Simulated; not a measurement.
# GdTaO₄

Method: PBE+U (U_eff = 6 eV on Gd 4f), scalar-relativistic; collinear spin; PAW, 420 eV, 4×4×4 k-mesh, Gaussian smearing of 0.05 eV; PAW files: the program's generated set soft_2.

```cif
data_structure
_symmetry_space_group_name_H-M 'P 1'
_symmetry_Int_Tables_number 1
_cell_length_a 5.2032
_cell_length_b 5.5885
_cell_length_c 5.3944
_cell_angle_alpha 90.000
_cell_angle_beta 83.292
_cell_angle_gamma 90.000
_cell_volume 155.79
loop_
_atom_site_label
_atom_site_type_symbol
_atom_site_fract_x
_atom_site_fract_y
_atom_site_fract_z
_atom_site_occupancy
Gd1 Gd 0.50000 0.23324 0.25000 1
Gd2 Gd 0.50000 0.76676 0.75000 1
Ta1 Ta 0.00000 0.68950 0.25000 1
Ta2 Ta 0.00000 0.31050 0.75000 1
O1 O 0.22767 0.56528 0.49530 1
O2 O 0.77233 0.56528 0.00470 1
O3 O 0.77233 0.43472 0.50470 1
O4 O 0.22767 0.43472 0.99530 1
O5 O 0.24746 0.90892 0.10537 1
O6 O 0.75254 0.90892 0.39463 1
O7 O 0.75254 0.09108 0.89463 1
O8 O 0.24746 0.09108 0.60537 1
```

The chain of runs began from a cell as deposited in COD, expanded in volume. The relaxed cell keeps the space group but stands far from the database's in volume, proportions or bond lengths, so the results may not describe the measured structure. The database's entry of this formula in the relaxed cell's space group, P2/c, has axes of 5.168 × 5.356 × 5.506 Å and 12.61 Å³/atom (1981), the relaxed one 5.203 × 5.394 × 5.589 Å and 12.98.

Magnetic state: ferromagnetic, site spin moments Gd 6.87 μB.

The cell is relaxed to zero pressure at this level.

Path: Γ–Z–D–B–Γ–A–E–Z–C2–Y2–Γ, with Γ = (0.000, 0.000, 0.000), Z = (0.000, -0.500, 0.000), D = (0.000, -0.500, -0.500), B = (0.000, 0.000, -0.500), A = (-0.500, 0.000, -0.500), E = (-0.500, -0.500, -0.500), C2 = (-0.500, -0.500, 0.000), Y2 = (-0.500, 0.000, 0.000) in reciprocal vectors of the calculation's cell.

**Question.** Is it a metal or an insulator, and if it has a gap, where are the band edges on this path?

**Answer.** An insulator with a gap of 4.16 eV on the path, the valence band topping at Γ and the conduction band bottoming at E; the smallest direct gap is 4.40 eV.

Bands as a text map, energy in eV from the Fermi level (dashes), each leg drawn with the same width, + spin up, o spin down, # both:
```
  3.71 |oo#####oo####++++++ooo###   ####oo####      ++++#oo
  3.43 |++      #o   oo####+++o#####   ##     ##########+++
  3.14 |########         ##########      #########o     ###
  2.86 |###oo ###########+###o ##  ### ###+  ##############
  2.57 |##########   ###########      #######+     o#######
  2.29 |#############    ooo#########oo############+   +#o#
  2.00 |                             ++                    
  1.71 |                                                   
  1.43 |                                                   
  1.14 |                                                   
  0.86 |                                                   
  0.57 |                                                   
  0.29 |                                                   
  0.00 |---------------------------------------------------
 -0.29 |                                                   
 -0.57 |                                                   
 -0.86 |                                                   
 -1.14 |                                                   
 -1.43 |                                                   
 -1.71 |                                                   
 -2.00 |###               ####                           ##
 -2.29 |########################++  +++#######+   +########
 -2.57 |##########  #######################################
 -2.86 |#####o###### ####++################o###############
 -3.14 |###############+##o########################oooo####
 -3.43 |###########o    ############+  ########ooo#########
 -3.71 |## +###### #############    o################ooo ##
 -4.00 |#####    #o####### ###o#########o++ +###+#o #######
        Γ    Z    D    B    Γ    A    E    Z    C    Y    Γ
```

Within 0.6 eV of the edges the projected states are 95 % O 2p at the top of the valence band and 71 % Ta 5d at the bottom of the conduction band. Crossing the gap moves an electron from the anion's filled p shell to the metal's empty orbitals, as in ionic insulators.

These numbers lack spin–orbit coupling. The run wasn't fully tested for a lower electronic state. Site moments are of spin, integrated over atomic spheres.

Run time: the run behind this (12 atoms in its input, 2 SCF iterations) took 79 s of wall time on 4 threads of Arm Neoverse V2, with a peak memory of 2.4 GiB. Launch command: `dft run input.yaml --threads 4 --pin off --max-ram 8192MiB --backend cpu --events-out ev --progress --plain --runs-dir out`. The host was shared with other jobs. The program was a development build.
